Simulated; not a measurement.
Geometry optimisation: input, command and trajectory.

```yaml
crystal:
  lattice:
    - [4.55613, 0.0, 0.0]
    - [0.0, 4.55613, 0.0]
    - [0.0, 0.0, 4.55613]
  atoms:
    - { symbol: Mn, position: [0.1383, 0.1383, 0.1383], spin: 1.13 }
    - { symbol: Mn, position: [0.3617, 0.8617, 0.6383], spin: 1.13 }
    - { symbol: Mn, position: [0.6383, 0.3617, 0.8617], spin: 1.13 }
    - { symbol: Mn, position: [0.8617, 0.6383, 0.3617], spin: 1.13 }
    - { symbol: Si, position: [0.8461, 0.8461, 0.8461] }
    - { symbol: Si, position: [0.6539, 0.1539, 0.3461] }
    - { symbol: Si, position: [0.3461, 0.6539, 0.1539] }
    - { symbol: Si, position: [0.1539, 0.3461, 0.6539] }
basis:
  ecutwfc: 420
kpoints:
  mp_grid: { grid: [4, 4, 4] }
hamiltonian:
  xc: pbe
scf:
  occupations: { method: gaussian, width: 0.1 }
  lower_state_search: "off"
output:
  forces: true
  stress: true
  eigenvalues: true
  populations: true
magnetization:
  spin_polarized: true
relax:
  adjacent_minimum: "off"
  f_tol: 0.04
  max_steps: 70
  cell: { stress_tol: 0.4 }
```

```bash
dft run input.yaml --threads 1 --pin off --max-ram 2560MiB --backend cpu --events-out ev --progress --plain --runs-dir out
```

The calculation used an electronic-structure code, DFT PBE, scalar-relativistic, plane waves, PAW.

Of 4 frames 3 are shown, positions in Å and forces in eV/Å; the SCF threshold varies from step to step. Steps run on the plane waves of an earlier cell, with a Pulay correction in the pressure. The basis is chosen afresh for the last frame, the zero of the energies, and at times for earlier ones too; energy and pressure step there, also at an unchanged geometry.

```xyz
8
Lattice="4.5561 0.0000 0.0000 0.0000 4.5561 0.0000 0.0000 0.0000 4.5561" Properties=species:S:1:pos:R:3:forces:R:3 pbc="T T T" step=1 free_energy_over_end_meV_per_atom=6.33 pressure_GPa=-5.45
Mn    0.6301    0.6301    0.6301   -0.1713   -0.1713   -0.1713
Mn    1.6480    3.9260    2.9082    0.1713    0.1713   -0.1713
Mn    2.9082    1.6480    3.9260   -0.1713    0.1713    0.1713
Mn    3.9260    2.9082    1.6480    0.1713   -0.1713    0.1713
Si    3.8549    3.8549    3.8549   -0.0484   -0.0484   -0.0484
Si    2.9793    0.7012    1.5769    0.0484    0.0484   -0.0484
Si    1.5769    2.9793    0.7012   -0.0484    0.0484    0.0484
Si    0.7012    1.5769    2.9793    0.0484   -0.0484    0.0484
8
Lattice="4.5300 0.0000 0.0000 0.0000 4.5300 0.0000 0.0000 0.0000 4.5300" Properties=species:S:1:pos:R:3:forces:R:3 pbc="T T T" step=2 free_energy_over_end_meV_per_atom=0.79 pressure_GPa=-1.85
Mn    0.6227    0.6227    0.6227   -0.0840   -0.0840   -0.0840
Mn    1.6423    3.9073    2.8876    0.0840    0.0840   -0.0840
Mn    2.8876    1.6423    3.9073   -0.0840    0.0840    0.0840
Mn    3.9073    2.8876    1.6423    0.0840   -0.0840    0.0840
Si    3.8313    3.8313    3.8313   -0.0271   -0.0271   -0.0271
Si    2.9636    0.6986    1.5664    0.0271    0.0271   -0.0271
Si    1.5664    2.9636    0.6986   -0.0271    0.0271    0.0271
Si    0.6986    1.5664    2.9636    0.0271   -0.0271    0.0271
8
Lattice="4.5173 0.0000 0.0000 0.0000 4.5173 0.0000 0.0000 0.0000 4.5173" Properties=species:S:1:pos:R:3:forces:R:3 pbc="T T T" step=4 free_energy_over_end_meV_per_atom=0.00 pressure_GPa=0.13
Mn    0.6165    0.6165    0.6165    0.0016    0.0016    0.0016
Mn    1.6422    3.9008    2.8752   -0.0016   -0.0016    0.0016
Mn    2.8752    1.6422    3.9008    0.0016   -0.0016   -0.0016
Mn    3.9008    2.8752    1.6422   -0.0016    0.0016   -0.0016
Si    3.8189    3.8189    3.8189   -0.0042   -0.0042   -0.0042
Si    2.9571    0.6984    1.5602    0.0042    0.0042   -0.0042
Si    1.5602    2.9571    0.6984   -0.0042    0.0042    0.0042
Si    0.6984    1.5602    2.9571    0.0042   -0.0042    0.0042
```

It took 44 s on 1 thread of Arm Neoverse V1, on a shared host, peak memory 0.36 GiB.

The k mesh is coarse. Only parallel moments were tried here.